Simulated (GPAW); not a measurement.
The system is BaFeO3.

```
Ba Fe O
1.0
     4.02000    0.00000    0.00000
     0.00000    4.02000    0.00000
     0.00000    0.00000    4.02000
Ba Fe O
1 1 3
Direct
  0.00000 0.00000 0.00000
  0.50000 0.50000 0.50000
  0.50000 0.00000 0.50000
  0.00000 0.50000 0.50000
  0.50000 0.50000 0.00000
```

Base run:

* Program: GPAW 26.7.0
* Functional: PBEsol
* Potentials or basis: PAW data sets generated in the run's folder for this functional
* Cutoff: 800 eV
* Basis: pw
* k mesh: 6 × 6 × 6
* Occupations: fermi-dirac, width 0.05 eV
* Spin: collinear spin, ferromagnetic start
* Starting moments: [0.0, 3.0, 0.0, 0.0, 0.0] μB
* Hubbard terms: Fe d U = 3 eV

Its results: pressure -6.8 GPa; net moment 4.14 μB per cell; site moments Ba +0.01; Fe +3.74; O +0.07 μB.

Q: The run is repeated on the same cell with these changes: hubbard terms from Fe d U = 3 eV to Fe d U = 1 eV. What comes out?

A: Pressure -9.0 GPa; net moment 4.05 μB per cell; site moments Ba +0.01; Fe +3.40; O +0.11 μB.

Caveats: a cell with one magnetic atom can't hold antiferromagnetic order, which such compounds often take.

Not every run made on this cell is shown here.

Time and hardware: of two timed runs behind this (PBEsol+U band structure; inputs of 5 atoms), the shorter needed 3.9 min of wall time and the longer 4 min, on one thread of Arm Neoverse V2. The hosts were shared with other jobs.
